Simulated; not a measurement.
# HfPbO3: Born charges and dielectric tensor with PBEsol

The system is HfPbO3.

```
CELL_PARAMETERS angstrom
4.15548 0.00000 0.00000
0.00000 4.15548 0.00000
0.00000 0.00000 4.15548
ATOMIC_POSITIONS crystal
Pb 0.00000 0.00000 0.00000
Hf 0.50000 0.50000 0.50000
O 0.50000 0.50000 0.00000
O 0.50000 0.00000 0.50000
O 0.00000 0.50000 0.50000
```

The cell comes from a database or a generator and needn't be the stable form of this composition.

* Program: an electronic-structure code
* Task: Born charges and dielectric tensor
* Functional: PBEsol
* Potentials or basis: built-in PAW
* Cutoff: 420 eV (not typed: the program's choice for these potentials)
* k mesh: 6 × 6 × 6
* Occupations: fixed
* Spin: no spin polarisation

- Band gap on the k mesh: 2.32 eV, indirect (least direct gap 2.36 eV)
- Electronic dielectric tensor (diagonal): 6.77
- Born charges (mean of the diagonal): Pb +3.92; Hf +5.70; O -3.21 e

Levels at points of the mesh, in eV from the valence-band top:
```csv
k point,band 25,band 26,band 27,band 28,band 29,band 30,band 31,band 32,band 33,band 34
"(0.00, 0.00, 0.00)",-0.95,-0.95,-0.39,-0.39,-0.39,4.15,4.15,4.15,6.43,6.43
"(0.00, 0.00, -0.50)",-1.71,-1.20,-0.42,-0.42,-0.04,2.32,4.21,5.16,5.16,7.16
"(0.00, -0.50, -0.50)",-2.05,-2.05,-1.57,-0.98,0.00,4.32,4.42,4.42,6.46,6.46
"(-0.50, 0.00, 0.00)",-1.71,-1.20,-0.42,-0.42,-0.04,2.32,4.21,5.16,5.16,7.16
"(-0.50, 0.00, -0.50)",-2.05,-2.05,-1.57,-0.98,0.00,4.32,4.42,4.42,6.46,6.46
"(-0.50, -0.50, -0.50)",-3.84,-3.84,-0.02,-0.02,-0.02,5.69,5.69,5.69,7.93,7.93
```

Electronic dielectric tensor:
```
6.77 0.00 0.00
0.00 6.77 0.00
0.00 0.00 6.77
```

Born effective charge tensors (e):
atom 1, Pb
```
3.92 0.00 0.00
0.00 3.92 0.00
0.00 0.00 3.92
```
atom 2, Hf
```
5.70 0.00 0.00
0.00 5.70 0.00
0.00 0.00 5.70
```
atom 3, O
```
-2.48  0.00  0.00
 0.00 -2.48  0.00
 0.00  0.00 -4.66
```
atom 4, O
```
-2.48  0.00  0.00
 0.00 -4.66  0.00
 0.00  0.00 -2.48
```
atom 5, O
```
-4.66  0.00  0.00
 0.00 -2.48  0.00
 0.00  0.00 -2.48
```

Wall time 30 s on 2 threads of AMD EPYC 7R43 64-Core Processor (Zen 3) (shared host), peak memory 0.76 GiB.

Caveat: spin-orbit coupling is left out, which as a rule narrows the gap of such compounds by several tenths of an eV. A hybrid or GW would open this gap; PBEsol tends to underestimate it.
